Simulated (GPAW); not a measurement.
Set up this calculation in GPAW 26.7.0, as an ASE script.

| Quantity | Value |
| --- | --- |
| Task | band structure |
| Functional | LDA |
| Potentials or basis | the program's PAW data sets (release 1.2.1) made for this functional |
| Cutoff | 800 eV |
| Basis | pw |
| k mesh | 4 × 4 × 3 |
| Occupations | fermi-dirac, width 0.05 eV |
| Spin | no spin polarisation |
| Maxiter | 150 |
| Band path | GXMGZRAZ,XR,MA |
| Band points | 80 |

The system is SiO2 (Cristobalite).

```xyz
12
Lattice="4.9820 0.0000 0.0000 0.0000 4.9820 0.0000 0.0000 0.0000 6.9630" Properties=species:S:1:pos:R:3 pbc="T T T"
Si    3.9805    1.0015    5.2222
Si    3.4925    3.4925    3.4815
Si    1.0015    3.9805    1.7408
Si    1.4895    1.4895    0.0000
O     0.5155    1.1951    5.7227
O     1.2959    3.0065    0.5004
O     4.4665    3.7869    2.2412
O     3.6861    1.9755    3.9819
O     3.0065    1.2959    6.4626
O     3.7869    4.4665    4.7218
O     1.9755    3.6861    2.9811
O     1.1951    0.5155    1.2403
```

One way to write it, as run:

run.py

```python
from ase import Atoms
from ase.dft.bandgap import bandgap
from ase.io import write
from ase.units import GPa
from gpaw import GPAW, PW

atoms = Atoms(['Si', 'Si', 'Si', 'Si', 'O', 'O', 'O', 'O', 'O', 'O', 'O', 'O'],
              cell=[[4.982, 0.0, 0.0],
                    [0.0, 4.982, 0.0],
                    [0.0, 0.0, 6.963]],
              scaled_positions=[[0.79897, 0.20103, 0.75],
                                [0.70103, 0.70103, 0.5],
                                [0.20103, 0.79897, 0.25],
                                [0.29897, 0.29897, 0.0],
                                [0.10347, 0.23989, 0.82187],
                                [0.26011, 0.60347, 0.07187],
                                [0.89653, 0.76011, 0.32187],
                                [0.73989, 0.39653, 0.57187],
                                [0.60347, 0.26011, 0.92813],
                                [0.76011, 0.89653, 0.67813],
                                [0.39653, 0.73989, 0.42813],
                                [0.23989, 0.10347, 0.17813]],
              pbc=True)

calc = GPAW(mode=PW(800),
            xc='LDA',
            kpts={'size': (4, 4, 3), 'gamma': True},
            occupations={'name': 'fermi-dirac', 'width': 0.05},
            nbands=56,
            convergence={'density': 1e-05, 'energy': 1e-05},
            maxiter=150,
            txt='gpaw.txt')
atoms.calc = calc
energy = atoms.get_potential_energy()
forces = atoms.get_forces()
stress = atoms.get_stress()
calc.write('gs.gpw')
write('result.traj', atoms)
print(f'Energy: {energy:.6f} eV')
print('Forces (eV/A):')
print(forces.round(4))
print('Stress (GPa):', (stress / GPa).round(3))
print('Fermi level:', round(calc.get_fermi_level(), 4), 'eV')
print(f'Gap: {bandgap(calc)[0]:.4f} eV, direct: {bandgap(calc, direct=True)[0]:.4f} eV')

path = atoms.cell.bandpath('GXMGZRAZ,XR,MA', npoints=80, eps=1e-4)
bs_calc = calc.fixed_density(kpts=path, symmetry='off', nbands=88,
                             convergence={'bands': 'CBM+6.0', 'eigenstates': 1e-6}, txt='bands.txt')
bs = bs_calc.band_structure()
bs.write('bs.json')
print(f'Gap on the path: {bandgap(bs_calc)[0]:.4f} eV')
```

Potentials or basis: the program's PAW data sets (release 1.2.1) made for this functional, pw.

Command:

```bash
$ OMP_NUM_THREADS=1 python run.py
```

Results of the run:

- Pressure: 3.5 GPa
- Largest force: 0.321 eV/Å
- Band gap on the k mesh: 5.55 eV, direct
- Band gap along the path: 5.55 eV, direct

Caveat: the cell was measured hot, at 340 K.

Wall time 13 min on 1 thread of Intel(R) Xeon(R) Platinum 8488C (Sapphire Rapids), with other jobs on the host, peak memory 1.8 GiB.
